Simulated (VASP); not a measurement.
# TiPbO₃: convergence, self-consistent run

TiPbO₃, Pm-3m (no. 221), 5 atoms in the cell. R2SCAN; PAW potentials Pb_d, Ti_sv, O (PBE set). VASP 6.6.1.

Wanted: energy within 0.2 meV/atom; levels at the zone centre within 0.003 eV.

What the run is for: comparing ways to start.

Levels at the zone centre: counted from the valence top at that point.

POSCAR:
```
TiPbO3
1.0
    3.9690490000      0.0000000000      0.0000000000
    0.0000000000      3.9690490000      0.0000000000
    0.0000000000      0.0000000000      3.9690490000
Pb Ti O
1 1 3
Direct
    0.0000000000      0.0000000000      0.0000000000
    0.5000000000      0.5000000000      0.5000000000
    0.0000000000      0.5000000000      0.5000000000
    0.5000000000      0.5000000000      0.0000000000
    0.5000000000      0.0000000000      0.5000000000
```

## How the run starts

| How the run starts | Energy less reference (meV/atom) | Levels at the zone centre, largest deviation (eV) | Time (s) |
|---|---|---|---|
| from scratch: 20 SCF iterations | 0.00 | 0.0000 | 68 |
| PBE orbitals (WAVECAR): 14 + 14 SCF iterations (time of both runs) | 0.00 | 0.0003 | 62 |
| PBE density (CHGCAR): 14 + 19 SCF iterations (time of both runs) | 0.00 | 0.0004 | 91 |
| loose PBE orbitals: 12 + 12 SCF iterations (time of both runs) | 0.00 | 0.0000 | 77 |

## Question

For each series: keep the first row unless others stay within the tolerance and take at least 30 % less time, and then take the fastest.

## Answer

- How the run starts: from scratch: 20 SCF iterations

The chosen settings are those of the reference run.

Values of the reference run: Levels at the zone centre: 0, 0, 3.007 eV from the valence top at Gamma.

## The input

INCAR:
```
SYSTEM = TiPbO3
  METAGGA = R2SCAN
  ISMEAR = 0
  SIGMA = 0.03
  LWAVE = .FALSE.
  LCHARG = .FALSE.
  ISIF = 2
  PREC = Accurate
  LASPH = .TRUE.
  LREAL = .FALSE.
  ALGO = Normal
  EDIFF = 1E-6
  NELM = 120
  GGA_COMPAT = .FALSE.
  ENCUT = 580
  EFERMI = MIDGAP
  LMIXTAU = .TRUE.
```

KPOINTS:
```
k-points
0
Gamma
  6 6 6
```

Commands:
```
cat potpaw_PBE.64/Pb_d/POTCAR potpaw_PBE.64/Ti_sv/POTCAR potpaw_PBE.64/O/POTCAR > POTCAR
mpirun -np 1 vasp_std > vasp.out
```

The chosen input took VASP 6.6.1 68 s on 1 core (Intel Xeon 6975P-C (Granite Rapids)), a shared host.
